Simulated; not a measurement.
TiRh under changes of volume

One of the cells (15.116 Å³/atom); the others are scaled copies at fixed shape and fractional positions:

```
Rh Ti
1.0
     3.11520    0.00000    0.00000
     0.00000    3.11520    0.00000
     0.00000    0.00000    3.11520
Rh Ti
1 1
Direct
  0.00000 0.00000 0.00000
  0.50000 0.50000 0.50000
```

The cell comes from a database or a generator and needn't be the stable form of this composition.

- Program: an electronic-structure code
- Functional: LDA
- Potentials or basis: built-in PAW
- Cutoff: 420 eV (not typed: the program's choice for these potentials)
- k mesh: 9 × 9 × 9
- Occupations: fermi-dirac, width 0.05 eV
- Spin: no spin polarisation

| volume (Å³/atom) | energy over the lowest point (meV/atom) | pressure (GPa) |
| --- | --- | --- |
| 14.209 | 0.00 | -1.5 |
| 14.511 | 6.92 | -5.8 |
| 14.813 | 21.59 | -9.7 |
| 15.116 | 43.15 | -13.1 |
| 15.418 | 70.85 | -16.1 |
| 15.720 | 104.00 | -18.9 |
| 16.023 | ? | ? |

Task: What does the run at 16.023 Å³/atom give?

Result: Energy over the lowest point 142.00 meV/atom; pressure -21.3 GPa.

Worked out: A Birch-Murnaghan fit of order 3 (a polynomial in V^(-2/3)) to the other rows has its minimum at 14.11 Å³/atom, just outside them, with B0 = V·E''(V) = 222 GPa and B' = 4.3. It gives 142.18 meV/atom at 16.023 Å³/atom, against the run's 142.00, and -dE/dV = -21.4 GPa, against -21.3.

Energies are extrapolated to zero smearing.

Caveats: the PAW data sets come from PBE, with cores solved anew for the run's functional, which leaves a small shift of forces and pressure.

Cost: 7 timed runs behind this (LDA single point; inputs of 2 atoms) needed 1.9 to 2.8 s of wall time each (median 2.5 s), on 2 threads of Intel Xeon at 2.5 GHz (Skylake/Cascade Lake). Launch command: `dft run input.yaml --threads 2 --pin off --max-ram 5632MiB --backend cpu --events-out ev --progress --plain --runs-dir out`. The hosts were shared with other jobs. The program was a development build.
